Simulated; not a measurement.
TiSe2:

```
Se Ti
1.0
     3.53600    0.00000    0.00000
    -1.76800    3.06227    0.00000
     0.00000    0.00000    6.00400
Se Ti
2 1
Direct
  0.66667 0.33333 0.74480
  0.33333 0.66667 0.25520
  0.00000 0.00000 0.00000
```

* Program: an electronic-structure code
* Task: relaxation of cell and atoms
* Functional: PBE
* Dispersion: D4
* Potentials or basis: built-in PAW
* Cutoff: 420 eV (not typed: the program's choice for these potentials)
* k mesh: 9 × 9 × 5
* Occupations: fermi-dirac, width 0.05 eV
* Spin: no spin polarisation

At the start: volume 21.67 Å³/atom.

Task: How do energy, volume and symmetry change on relaxing?

Result: It ends after 5 steps and the volume is 21.02 Å³/atom (-3.0 %); space group P-3m1 (No. 164, to 0.05 Å).

The path:
| step | energy change (eV) | largest force (eV/Å) | volume (Å³) |
| --- | --- | --- | --- |
| 1 | 0.0000 | 0.0697 | 65.01 |
| 2 | -0.0080 | 0.0142 | 63.23 |
| 3 | -0.0082 | 0.0062 | 63.07 |
| 4 | -0.0082 | 0.0000 | 63.07 |
| 5 | -0.0080 | 0.0001 | 63.07 |

Final structure:
```
Se Ti
1.0
     3.50167    0.00000    0.00000
    -1.75084    3.03254    0.00000
     0.00000    0.00000    5.93914
Se Ti
2 1
Direct
  0.66667 0.33333 0.73939
  0.33333 0.66667 0.26061
  0.00000 0.00000 0.00000
```

Caveat: the plane-wave basis is chosen anew once the cell has moved, so the energies of steps on either side of that aren't comparable.

Run time: the PBE+D4 cell relaxation behind this (3 atoms in its input) took 30 s of wall time on 2 threads of Intel Xeon at 2.5 GHz (Skylake/Cascade Lake), with a peak memory of 0.44 GiB. The command was `dft run input.yaml --threads 2 --pin off --max-ram 5632MiB --backend cpu --events-out ev --progress --plain --runs-dir out`. The host was shared, so the time is rough. The program was a development build.
